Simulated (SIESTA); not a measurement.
SbAs:

```xyz
2
Lattice="2.0128 1.1621 3.6123 -2.0128 1.1621 3.6123 0.0000 -2.3241 3.6123" Properties=species:S:1:pos:R:3 pbc="T T T"
Sb    0.0000    0.0000    5.4185
As    0.0000    0.0000    0.0000
```

Measurements of this composition are mostly on another form, of space group No. 160.

```yaml
Program: SIESTA 5.4.2
Task: single point
Functional: PBE
Potentials_or_basis: PseudoDojo 0.4 standard (PBE files)
Basis: DZP (energy shift 0.003 Ry; two zetas on semicore shells)
Grid_cutoff: 500 Ry
Energy_shift: 0.003 Ry
k_mesh: 8 × 8 × 8
Occupations: fermi-dirac, width 0.05 eV
Spin: no spin polarisation
```

On this cell: pressure 0.2 GPa; largest force under 0.003 eV/Å; band gap on the k mesh none (metal or under the smearing width).

The same run follows on a disturbed copy (atoms moved at random, drawn with an rms of 0.05 Å):

```xyz
2
Lattice="2.0128 1.1621 3.6123 -2.0128 1.1621 3.6123 0.0000 -2.3241 3.6123" Properties=species:S:1:pos:R:3 pbc="T T T"
Sb   -0.0176   -0.0247    5.3913
As   -0.0361   -0.0090    0.0189
```

**Question.** What changes?

**Answer.** The energy (extrapolated to zero smearing) moves by -3.1 meV/atom; pressure 0.3 GPa; largest force 0.230 eV/Å; band gap on the k mesh none (metal or under the smearing width).

Forces on the atoms (eV/Å):
```
Sb   0.032 -0.026 -0.225
As  -0.032  0.026  0.226
```

Stress tensor (GPa, compression positive):
```
 1.47 -0.03 -0.05
-0.03  1.46  0.05
-0.05  0.05 -2.02
```

The energy falls, though the first cell shows no forces: that form is unstable against this distortion, unless noise or another electronic state is at work.

Caveats: the basis of atomic orbitals isn't converged, which shifts pressures, moduli and gaps.

Cost: of two timed runs behind this (PBE single point; inputs of 2 atoms), the shorter took 2.1 min of wall time and the longer 2.3 min, on one thread of Intel Xeon at 2.5 GHz (Skylake/Cascade Lake). Launch command of the longer: `siesta SbAs.fdf > SbAs.out 2>&1`. The hosts were shared with other jobs.
